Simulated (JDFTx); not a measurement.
# MnSe (F-43m) in JDFTx: reference runs

Reference runs on MnSe: the cell as given.

Everything below comes from runs of JDFTx 1.7.0 (patched build). Logs are shortened: lines on timing, memory, paths and dates and some standing lists are left out, and cuts for length are marked. The log counts tension as positive stress, the text compression.

## Step 1: The structure

It takes space group F-43m (No. 216, cubic). Conventional cell: a = 5.820 Å, b = 5.820 Å, c = 5.820 Å, α = 90.00°, β = 90.00°, γ = 90.00°. Around Se (site symmetry -43m) lie 4 Mn at 2.52 Å. Mn (site symmetry -43m) has 4 Se at 2.52 Å as nearest neighbours.

## Step 2: Single point, PBEsol, collinear spin, ferromagnetic start

MnSe.in

```
lattice \
    0.0000000000     5.4991030227     5.4991030227 \
    5.4991030227     0.0000000000     5.4991030227 \
    5.4991030227     5.4991030227     0.0000000000
coords-type Lattice
ion Se     0.7500000000     0.7500000000     0.7500000000 1
ion Mn     0.0000000000     0.0000000000     0.0000000000 1

ion-species pseudo/Se.upf
ion-species pseudo/Mn.upf
elec-cutoff 48 384
elec-ex-corr gga-PBEsol
kpoint-folding 8 8 8
elec-smearing Fermi 0.0018374661
elec-n-bands 25
spintype z-spin
initial-magnetic-moments Mn 4
elec-initial-magnetization 4 no
electronic-SCF nIterations 100 energyDiffThreshold 1e-09
electronic-minimize nIterations 30 energyDiffThreshold 1e-7
converge-empty-states yes
forces-output-coords Cartesian

dump-name run.$VAR
dump End Ecomponents EigStats BandEigs Kpoints Forces Stress ElecDensity Dtot
```

Potentials or basis: PseudoDojo-SR-PBEsol-0.4.1-standard with smoothed tails.

Run with:

```
$ jdftx -c 1 -i MnSe.in -o MnSe.out
```

The log of the run:

```text
*************** JDFTx 1.7.0 (patched build) ***************

Input parsed successfully to the following command list (including defaults):
[... the input with its defaults ...]

---------- Setting up symmetries ----------

Found 48 point-group symmetries of the bravais lattice
Found 24 space-group symmetries with basis
Applied RMS atom displacement 0 bohrs to make symmetries exact.

---------- Initializing the Grid ----------
R =
[            0       5.4991       5.4991  ]
[       5.4991            0       5.4991  ]
[       5.4991       5.4991            0  ]
unit cell volume = 332.587
G =
[  -0.571292   0.571292   0.571292  ]
[   0.571292  -0.571292   0.571292  ]
[   0.571292   0.571292  -0.571292  ]
Minimum fftbox size, Smin = [  72  72  72  ]
Chosen fftbox size, S = [  72  72  72  ]

---------- Initializing tighter grid for wavefunction operations ----------
R =
[            0       5.4991       5.4991  ]
[       5.4991            0       5.4991  ]
[       5.4991       5.4991            0  ]
unit cell volume = 332.587
G =
[  -0.571292   0.571292   0.571292  ]
[   0.571292  -0.571292   0.571292  ]
[   0.571292   0.571292  -0.571292  ]
Minimum fftbox size, Smin = [  52  52  52  ]
Chosen fftbox size, S = [  54  54  54  ]

---------- Exchange Correlation functional ----------
Initalized PBEsol GGA exchange.
Initalized PBEsol GGA correlation.

---------- Setting up pseudopotentials ----------
Width of ionic core gaussian charges (only for fluid interactions / plotting) set to 0

Reading pseudopotential file 'pseudo/Se.upf':
  'Se' pseudopotential, 'PBESOL' functional
  Generated using ONCVPSP code by D. R. Hamann
  16 valence electrons, 3 orbitals, 6 projectors, 1001 radial grid points, with lMax = 2
    3D    l: 2   occupation: 10.0   eigenvalue: -1.952113
    4S    l: 0   occupation:  2.0   eigenvalue: -0.635470
    4P    l: 1   occupation:  4.0   eigenvalue: -0.239251
  Core radius for overlap checks: 1.83 bohrs.

Reading pseudopotential file 'pseudo/Mn.upf':
  'Mn' pseudopotential, 'PBESOL' functional
  Generated using ONCVPSP code by D. R. Hamann
  15 valence electrons, 4 orbitals, 6 projectors, 1001 radial grid points, with lMax = 2
    3S    l: 0   occupation:  2.0   eigenvalue: -3.147368
    3P    l: 1   occupation:  6.0   eigenvalue: -2.002196
    3D    l: 2   occupation:  5.0   eigenvalue: -0.249683
[... 26 lines left out ...]
Mn (M=4) pseudo-atom majority spin occupations:   s ( 1 0.5 )  p ( 3 )  d ( 5 )
Mn (M=4) pseudo-atom minority spin occupations:   s ( 1 0 )  p ( 3 )  d ( 1.5 )
	FillingsUpdate:  mu: +0.975787144  nElectrons: 31.000000  magneticMoment: [ Abs: 0.27040  Tot: +0.26984 ]
LCAOMinimize: Iter:   0  F: -207.5156851601788617  |grad|_K:  1.414e-02  alpha:  1.000e+00
	FillingsUpdate:  mu: +0.954902359  nElectrons: 31.000000  magneticMoment: [ Abs: 0.36173  Tot: +0.36156 ]
LCAOMinimize: Iter:   1  F: -208.1771949710079639  |grad|_K:  1.276e-02  alpha:  9.191e-02  linmin: -7.508e-02  cgtest:  9.691e-01
LCAOMinimize: Encountered beta<0, resetting CG.
[... 32 lines of inner loops ...]
LCAOMinimize: Iter:  12  F: -215.2083338328607169  |grad|_K:  1.186e-06  alpha:  6.823e-01  linmin:  1.677e-04  cgtest: -6.117e-02
	FillingsUpdate:  mu: +0.337611018  nElectrons: 31.000000  magneticMoment: [ Abs: 4.96388  Tot: +4.96388 ]
LCAOMinimize: Iter:  13  F: -215.2083338456276920  |grad|_K:  2.509e-07  alpha:  5.016e-01  linmin: -1.807e-04  cgtest:  3.216e-02
LCAOMinimize: Converged (|Delta F|<1.000000e-06 for 2 iters).

-------- Electronic minimization -----------
Will mix electronic density at each iteration.
	FillingsUpdate:  mu: +0.337611018  nElectrons: 31.000000  magneticMoment: [ Abs: 4.96388  Tot: +4.96388 ]
	FillingsUpdate:  mu: +0.318859370  nElectrons: 31.000000  magneticMoment: [ Abs: 4.96388  Tot: +4.96388 ]
SCF: Cycle:  0   F: -215.258118743233098   dF: -4.978e-02   |Residual|: 1.111e-01   |deigs|: 1.320e-01
	FillingsUpdate:  mu: +0.308870917  nElectrons: 31.000000  magneticMoment: [ Abs: 4.84210  Tot: +4.84178 ]
SCF: Cycle:  1   F: -215.264319686680693   dF: -6.201e-03   |Residual|: 4.159e-02   |deigs|: 2.045e-02
	FillingsUpdate:  mu: +0.309123499  nElectrons: 31.000000  magneticMoment: [ Abs: 4.85203  Tot: +4.85182 ]
SCF: Cycle:  2   F: -215.265365802575445   dF: -1.046e-03   |Residual|: 1.534e-02   |deigs|: 6.125e-03
	FillingsUpdate:  mu: +0.309792050  nElectrons: 31.000000  magneticMoment: [ Abs: 4.88436  Tot: +4.88434 ]
SCF: Cycle:  3   F: -215.265453673472365   dF: -8.787e-05   |Residual|: 5.752e-03   |deigs|: 1.982e-03
	FillingsUpdate:  mu: +0.309920663  nElectrons: 31.000000  magneticMoment: [ Abs: 4.89474  Tot: +4.89460 ]
SCF: Cycle:  4   F: -215.265456731245621   dF: -3.058e-06   |Residual|: 2.338e-03   |deigs|: 2.947e-04
	FillingsUpdate:  mu: +0.310061807  nElectrons: 31.000000  magneticMoment: [ Abs: 4.89359  Tot: +4.89352 ]
SCF: Cycle:  5   F: -215.265457842931454   dF: -1.112e-06   |Residual|: 7.391e-04   |deigs|: 2.500e-04
	FillingsUpdate:  mu: +0.310130108  nElectrons: 31.000000  magneticMoment: [ Abs: 4.89195  Tot: +4.89186 ]
SCF: Cycle:  6   F: -215.265458072082822   dF: -2.292e-07   |Residual|: 2.818e-04   |deigs|: 1.013e-04
	FillingsUpdate:  mu: +0.310139995  nElectrons: 31.000000  magneticMoment: [ Abs: 4.89190  Tot: +4.89182 ]
SCF: Cycle:  7   F: -215.265458128005321   dF: -5.592e-08   |Residual|: 1.580e-04   |deigs|: 5.833e-05
	FillingsUpdate:  mu: +0.310161096  nElectrons: 31.000000  magneticMoment: [ Abs: 4.89192  Tot: +4.89183 ]
SCF: Cycle:  8   F: -215.265458155453672   dF: -2.745e-08   |Residual|: 4.503e-05   |deigs|: 6.858e-05
	FillingsUpdate:  mu: +0.310164114  nElectrons: 31.000000  magneticMoment: [ Abs: 4.89194  Tot: +4.89185 ]
SCF: Cycle:  9   F: -215.265458161911823   dF: -6.458e-09   |Residual|: 2.068e-05   |deigs|: 4.982e-05
	FillingsUpdate:  mu: +0.310164459  nElectrons: 31.000000  magneticMoment: [ Abs: 4.89194  Tot: +4.89185 ]
SCF: Cycle: 10   F: -215.265458165165683   dF: -3.254e-09   |Residual|: 1.452e-05   |deigs|: 6.221e-05
	FillingsUpdate:  mu: +0.310165654  nElectrons: 31.000000  magneticMoment: [ Abs: 4.89193  Tot: +4.89184 ]
SCF: Cycle: 11   F: -215.265458165906381   dF: -7.407e-10   |Residual|: 4.405e-06   |deigs|: 4.268e-05
	FillingsUpdate:  mu: +0.310165356  nElectrons: 31.000000  magneticMoment: [ Abs: 4.89193  Tot: +4.89185 ]
SCF: Cycle: 12   F: -215.265458166324208   dF: -4.178e-10   |Residual|: 2.911e-06   |deigs|: 1.320e-04
SCF: Converged (|Delta E|<1.000000e-09 for 2 iters).

Setting wave functions to eigenvectors of Hamiltonian
Converging empty states (this may take a while): |deigs|: 2.607e-04

# Stress tensor in Cartesian coordinates [Eh/a0^3]:
[  1.43145e-06            0            0  ]
[            0  1.43145e-06            0  ]
[            0            0  1.43145e-06  ]

# Ionic positions in lattice coordinates:
ion Se   0.750000000000000   0.750000000000000   0.750000000000000 1
ion Mn   0.000000000000000   0.000000000000000   0.000000000000000 1

# Forces in Cartesian coordinates:
force Se  -0.000000000000000  -0.000000000000000   0.000000000000000 1
force Mn  -0.000000000000000   0.000000000000000  -0.000000000000000 1

# Energy components:
   Eewald =     -117.7577466984059100
       EH =       76.2652557837502343
     Eloc =     -213.0830531977215969
      Enl =      -60.0783663971961985
      Exc =      -42.1685111723014998
 Exc_core =       14.6451839874839127
       KE =      126.9120446868539887
-------------------------------------
     Etot =     -215.2651930075370785
       TS =        0.0002651587871400
-------------------------------------
        F =     -215.2654581663242084

IonicMinimize: Iter:   0  F: -215.265458166324208  |grad|_K:  1.052e-35
IonicMinimize: Converged (|grad|_K<1.000000e-04).

#--- Lowdin population analysis ---
# oxidation-state Se -0.841
# magnetic-moments Se +0.235
# oxidation-state Mn +1.000
# magnetic-moments Mn +4.573

Dumping 'run.eigStats' ...
	eMin: -2.689665 at state 0 ( [ +0.000000 +0.000000 +0.000000 ] spin 1 )
	HOMO: +0.310099 at state 56 ( [ +0.125000 +0.500000 -0.375000 ] spin -1 )
	mu  : +0.310165
	LUMO: +0.310650 at state 57 ( [ +0.250000 +0.500000 -0.250000 ] spin -1 )
	eMax: +0.871304 at state 46 ( [ +0.000000 +0.375000 +0.375000 ] spin -1 )
	HOMO-LUMO gap: +0.000551
	Optical gap  : +0.023031 at state 56 ( [ +0.125000 +0.500000 -0.375000 ] spin -1 )
Done!
```

Wall time 9.6 min (1 thread of Arm Neoverse V2, shared host); peak memory 0.38 GiB.

Results:

* Free energy: -5857.6715 eV
* Pressure: 0.0 GPa
* Band gap on the k mesh: none (metal or under the smearing width)
* Net moment: 4.89 μB per cell
* Absolute moment: 4.89 μB per cell
* Site moments: Se +0.23; Mn +4.57 μB
* Loewdin charges: Se -0.84; Mn +1.00 e

Caveat: the atomic charges don't sum to the cell's charge; a cell with one magnetic atom can't hold antiferromagnetic order, which such compounds often take; semilocal functionals often make such compounds metallic where correlation or magnetic order opens a gap, which also shifts bond lengths.
